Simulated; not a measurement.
Clean, relaxed (001) surface of Si, space group P6_3/mmc (No. 194) (top face towards +c; atoms held fixed, by place in the list: 1, 2, 3):

```
Si
1.0
     3.82489    0.00000    0.00000
    -1.91244    3.31245    0.00000
     0.00000    0.00000   24.12113
Si
6
Direct
  0.66667 0.33333 0.35239
  0.33333 0.66667 0.38542
  0.33333 0.66667 0.48348
  0.66667 0.33333 0.51508
  0.66667 0.33333 0.61430
  0.33333 0.66667 0.64210
```

Computed with an electronic-structure code, DFT PBEsol, scalar-relativistic, plane waves, PAW. Cutoff 420 eV; k points 9×9×1 on the computed 6-atom cell (Γ-centred); Gaussian smearing, width 0.05 eV; no spin polarisation. The cell repeats along c with a dipole correction in the vacuum.

HF is adsorbed on the top face, one adsorbate per 12.7 Å², and relaxed from 3 starting sites (fractions of a and b). The adsorption energy is E(slab + adsorbate) − E(slab) − E(free adsorbate, spin-polarised where open-shell). Heights count from the highest slab atom after relaxation. Δφ is the top face's. Δp counts per cell along +c. Bonded neighbours lie within 1.25 times the sum of covalent radii (1.35 for H) and, on that scale, within 12 % of the closest. With the adsorbate the cell is lengthened along c to keep the vacuum.

```json
{"start": "top (Si) at (0.33, 0.67)", "ends at": "(0.29, 0.66), 0 bonded neighbours", "E_ads (eV)": "-0.14", "height (Å)": "3.36", "shortest contact": "F–Si 3.37 Å", "Δφ (eV)": "+0.09", "Δp (e·Å)": "-0.005", "whole?": "yes"}
{"start": "hollow (Si-Si) at (0.00, 0.00)", "ends at": "(0.06, 0.96), 0 bonded neighbours", "E_ads (eV)": "-0.17", "height (Å)": "2.58", "shortest contact": "H–Si 2.77 Å", "Δφ (eV)": "+0.86", "Δp (e·Å)": "-0.059", "whole?": "yes"}
{"start": "bridge (Si-Si) at (0.00, 0.50)", "ends at": "(0.07, 0.01), 0 bonded neighbours", "E_ads (eV)": "-0.17", "height (Å)": "2.55", "shortest contact": "H–Si 2.77 Å", "Δφ (eV)": "+0.81", "Δp (e·Å)": "-0.056", "whole?": "yes"}
```

Among the sites tried, the lowest end comes from the bridge (Si-Si) at (0.00, 0.50) start; the hollow (Si-Si) at (0.00, 0.00) start ended within 0.02 eV of it, though not always at the same place; other sites may lie lower.

Each end is the local minimum or symmetric point that its start leads to. This isn't the usual crystal structure of Si. The slab is only 7.1 Å thick, so the energies aren't converged with thickness.

Wall times, where recorded: PBEsol cell relaxation (4 atoms), 8.7 s on one thread; PBEsol relaxation (5 runs, 2 to 8 atoms), 16 s to 17 min each on 1 to 2 threads. They ran on Intel Xeon 6975P-C (Granite Rapids) or Intel Xeon at 2.5 GHz (Skylake/Cascade Lake), where recorded. Launch command of the longest: `dft run input.yaml --threads 2 --pin off --max-ram 5120MiB --backend cpu --events-out ev --progress --plain --runs-dir out`. This isn't a like-for-like benchmark. Some hosts were shared, and the program was a development build.
